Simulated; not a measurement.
Crystal: Cd.

```
Cd
1.0
     3.09307    0.00000    0.00000
    -1.54653    2.67868    0.00000
     0.00000    0.00000   10.43074
Cd
4
Direct
  0.66667 0.33333 0.75000
  0.00000 0.00000 0.50000
  0.33333 0.66667 0.25000
  0.00000 0.00000 0.00000
```

Program: an electronic-structure code. Alike in all runs: task band structure; potentials or basis all-electron LAPW, scalar-relativistic; no spin polarisation; cell as given; k mesh 10 × 10 × 3; cutoff (eV) 189; smearing fermi-dirac 0.05 eV; basis error allowed 0.002 eV/atom.

Problem. Order these runs on this cell by their pressure, lowest first.
A. level LDA
B. level PBE
C. level PBEsol
D. level r2SCAN

Solution. A (-4.4 GPa), C (-1.7 GPa), D (0.2 GPa), B (2.7 GPa).

Time and hardware: 4 timed runs behind this (inputs of 4 atoms) needed 24 to 29 s of wall time each, on 2 threads of Arm Neoverse V1. The hosts were shared, and the program was a development build.
